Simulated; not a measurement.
# Debugging a calculation of NbP₂

Intended: NbP₂, PBEsol, plane waves and PAW. The input:

```yaml
crystal:
  lattice:
    - [4.4440017392, -1.6518649596, 0.0]
    - [4.4440017392, 1.6518649596, 0.0]
    - [-3.6822424675, 0.0, 6.6228937678]
  atoms:
    - { symbol: Nb, position: [0.86732328, 0.86732328, 0.47360953] }
    - { symbol: Nb, position: [0.15985019, 0.15985019, 0.20116656] }
    - { symbol: P, position: [0.59729157, 0.59729157, 0.90151873] }
    - { symbol: P, position: [0.40270843, 0.40270843, 0.09848127] }
    - { symbol: P, position: [0.13267672, 0.13267672, 0.52639047] }
    - { symbol: P, position: [0.84014981, 0.84014981, 0.79883344] }
basis:
  ecutwfc: 420
kpoints:
  mp_grid: { grid: [12, 12, 6] }
hamiltonian:
  xc: pbesol
scf:
  occupations: { method: gaussian, width: 0.1 }
  max_iter: 72
output:
  forces: true
  stress: true
  eigenvalues: true
```

Command:

```bash
dft run input.yaml --threads 1 --pin off --max-ram 2560MiB --backend cpu --events-out ev --progress --plain --runs-dir out
```

From the log (HF is the Harris–Foulkes energy, dr2 the density residual in eV):

```text
Pseudopotential: Nb, paw, valence charge 13, recommended cutoff 420 eV (normal)
Pseudopotential: P, paw, valence charge 5, recommended cutoff 420 eV (normal)
Crystal: 6 atoms, lattice volume = 97.236 Å³
Basis set: ecut = 420 eV, 1899 PW (Γ), exchange–correlation on 64×64×108 points (8 copies of the dense FFT grid, shifted against one another)
Bands: 29, of which v1, the nominal top of the filled ones, is band 23 counted from 1 (22 counted from 0)
Symmetry: 2 space group operations
Space group: Cm (ITA 8), of the structure as read, at distance tolerance 4.6e-5 Å
k-points: 242 of 864 (time reversal used)
PAW frozen core: Nb, regenerated for the run's functional, and the local potential with it (the file was generated under x = pbe(κ = 0.804, μ = 0.2195), c = pbe(β = 0.0667))
PAW frozen core: P, regenerated for the run's functional, and the local potential with it (the file was generated under x = pbe(κ = 0.804, μ = 0.2195), c = pbe(β = 0.0667))
Initial density: superposition of atomic densities, corrected by the library's trained network
SCF iter   1: HF=-11950.298405 eV  Δρ=7.61e-3  dr2=1.14e-1
SCF iter   2: HF=-11950.285038 eV  Δρ=3.85e-3  dr2=2.40e-2
SCF iter   3: HF=-11950.281029 eV  Δρ=6.53e-4  dr2=6.92e-4
SCF iter   4: HF=-11950.280901 eV  Δρ=1.46e-4  dr2=3.35e-5
SCF iter   5: HF=-11950.280897 eV  Δρ=3.84e-5  dr2=3.08e-6
SCF iter   6: HF=-11950.280897 eV  Δρ=8.34e-6  dr2=1.39e-7
SCF iter   7: F=-11950.280897 eV  HF=-11950.280897 eV  Δρ=1.70e-6  dr2=4.66e-9
SCF 1 converged in 7 iterations: F = -11950.280897 eV  dr2 = 4.66e-9
SCF converged after 7 iterations
Free energy (F): -11950.280897 eV
E sigma→0 (E₀):  -11950.272295 eV
Entropy (-TS):   -0.017204 eV (-2.867 meV/atom)
Fermi energy:    13.021296 eV
--- Forces (eV/Å), atoms counted from 1 ---
  atom   1  Nb    -3.25680358     0.00000000     2.55184968
  atom   2  Nb    -0.75182580     0.00000000    -3.90049762
  atom   3  P      0.21861550     0.00000000    -0.51551561
  atom   4  P     -0.36691339     0.00000000     1.05912508
  atom   5  P      4.69448992     0.00000000     0.26668675
  atom   6  P     -0.53755771     0.00000000     0.53838670
--- Stress (GPa, compression-positive) ---
        4.737444       0.000000      10.577768
        0.000000      -0.694466       0.000000
       10.577768       0.000000       1.236161
  P = ⅓ Tr σ = 1.7597 GPa (17.597 kbar)
```

**Question.** Which fault does the input hold?
A. An SCF threshold too tight for the iterations allowed
B. A functional's name that the program doesn't know
C. Two atoms' positions swapped
D. An atom listed twice
E. Lattice vectors in bohr read as angstrom

**Answer.** C. Two unlike atoms sit on each other's sites. The cure is the atoms on their own sites.

Fix (which also takes the iteration limit of the reference run):

```diff
 crystal:
   atoms:
-    - { symbol: Nb, position: [0.86732328, 0.86732328, 0.47360953] }
+    - { symbol: Nb, position: [0.84014981, 0.84014981, 0.79883344] }
-    - { symbol: P, position: [0.84014981, 0.84014981, 0.79883344] }
+    - { symbol: P, position: [0.86732328, 0.86732328, 0.47360953] }
 scf:
-  max_iter: 72
```

The mended run converges, with a pressure of -5.49 GPa, a largest force of 0.319 eV/Å, no gap. The faulty run's energy lay 918 meV per atom higher.

The mended run took 36 s on 1 thread of Intel(R) Xeon(R) Processor @ 2.70GHz, with other jobs on the host, peak memory 0.73 GiB.